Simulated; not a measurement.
Density of states of RhPb2 (I4/mcm, a = 6.807 Å, b = 6.807 Å, c = 5.918 Å, α = 90.00°, β = 90.00°, γ = 90.00°), in states per eV and primitive cell, averaged over bins of 0.5 eV. Computed with an electronic-structure code, DFT PBE, scalar-relativistic, plane waves, PAW.

Plane waves to 420 eV, a k mesh through Γ of 8×8×8 on the computed 6-atom cell and Gaussian smearing (0.10 eV); no spin polarisation.

The cell is relaxed at this level. The states (both spins) are summed by tetrahedra on a 12×12×12 mesh at the self-consistent density. Energies are bin centres; the table starts no lower than −8 eV and ends at 6 eV, or lower where the solved bands end.

It is a metal at this level.

```
E − E_F (eV) total Rh 4d Pb 6p Pb 6s Rh 5s
       -7.80   3.11   0.28   0.29   2.44   0.05
       -7.30   2.10   0.23   0.14   1.67   0.03
       -6.80   0.30   0.03   0.01   0.26   0.00
       -6.30   0.00   0.00   0.00   0.00   0.00
       -5.80   0.00   0.00   0.00   0.00   0.00
       -5.30   0.02   0.00   0.01   0.00   0.00
       -4.80   0.32   0.05   0.20   0.02   0.06
       -4.30   2.26   0.58   1.39   0.08   0.16
       -3.80   3.36   1.14   1.78   0.16   0.20
       -3.30   5.63   2.90   2.18   0.23   0.22
       -2.80   6.12   3.66   2.08   0.19   0.09
       -2.30   9.57   7.31   1.95   0.14   0.05
       -1.80   6.47   4.66   1.55   0.14   0.02
       -1.30   7.30   5.82   1.11   0.21   0.07
       -0.80   7.11   5.09   1.50   0.34   0.09
       -0.30   3.46   1.62   1.41   0.27   0.09
        0.20   3.64   1.54   1.49   0.43   0.09
        0.70   2.79   0.90   1.36   0.37   0.09
        1.20   2.85   0.73   1.59   0.33   0.09
        1.70   2.50   0.48   1.55   0.28   0.08
        2.20   2.60   0.39   1.70   0.27   0.09
        2.70   2.43   0.26   1.70   0.20   0.10
        3.20   2.93   0.27   2.00   0.18   0.22
        3.70   3.06   0.24   2.13   0.10   0.24
        4.20   3.68   0.27   2.60   0.08   0.29
        4.70   3.67   0.24   2.67   0.04   0.26
        5.20   3.74   0.18   2.67   0.03   0.34
        5.70   3.28   0.13   2.06   0.03   0.52
```

The columns after the total are the main Löwdin projections on the occupied valence shells of the potentials; 1 other is left out. The rest of the total lies in those, in shells that are empty in the free atom, which aren't projected, and between the atoms.

Spin-orbit coupling is left out, which matters for the bands of heavy elements.

Cost: 1 run of about 2.5 core-minutes, on Arm Neoverse V1 (shared hosts).